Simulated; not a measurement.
Space group Fm-3m (No. 225). a = 5.408 Å, b = 5.408 Å, c = 5.408 Å, α = 90.00°, β = 90.00°, γ = 90.00°
```
atom site symmetry x y z
  Tl    4a m-3m  0.0000  0.0000  0.0000
   F    4b m-3m  0.5000  0.0000  0.0000
```

Equation of state of this TlF structure (not necessarily the ground state), with shape and atoms relaxed at each volume where symmetry leaves them free. Theory: DFT LDA, scalar-relativistic, plane waves, PAW.

Plane waves to 420 eV, a k mesh through Γ of 10×10×10 on the computed 2-atom cell and Gaussian smearing (0.02 eV); no spin polarisation.

```csv
V (Å³/atom),E − E(largest V) (meV/atom),P (GPa),gap on mesh (eV)
18.588,2.54,3.52,1.33
19.181,-6.81,1.59,1.46
19.774,-9.63,-0.01,1.58
20.367,-7.09,-1.34,1.69
20.960,0.00,-2.45,1.79
```

**Question.** Fit a third-order Birch–Murnaghan equation to E(V).

**Answer.** V0 = 19.77 Å³/atom, B0 = 49 GPa, B0' = 5.1.

Spin-orbit coupling is left out, which matters for the bands of heavy elements.

Cost: 5 runs of about 1.1 core-minutes in all, on Arm Neoverse V1 (shared hosts).